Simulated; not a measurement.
HgS:

```
Hg S
1.0
     0.00000    2.79076    2.79076
     2.79076    0.00000    2.79076
     2.79076    2.79076    0.00000
Hg S
1 1
Cartesian
  0.0000 0.0000 0.0000
  2.7908 2.7908 2.7908
```

Measurements of this composition are mostly on another form, of space group No. 152.

Base run:

- Program: an electronic-structure code
- Functional: PBE
- Potentials or basis: built-in PAW
- Cutoff: 420 eV (not typed: the program's choice for these potentials)
- k mesh: 6 × 6 × 6
- Occupations: fermi-dirac, width 0.05 eV
- Spin: spin-orbit coupling, no magnetisation

Its results: band gap on the k mesh none (metal or under the smearing width); pressure -0.9 GPa.

The run is repeated on the same cell with these changes: functional from PBE to LDA. What comes out?

Band gap on the k mesh none (metal or under the smearing width); pressure -7.6 GPa.

LDA binds more tightly than PBE, so the same cell stands under less pressure.

Caveats: the PAW data sets come from PBE, with cores solved anew for the run's functional, which leaves a small shift of forces and pressure (some runs).

Wall time of the runs with 2 atoms in the input: LDA band structure with spin-orbit coupling, 11 s; PBE band structure with spin-orbit coupling, 11 s. They ran on 2 threads of AMD EPYC 7R43 (Zen 3). Each time covers all that its run computed. The hosts were shared with other jobs. The program was a development build.
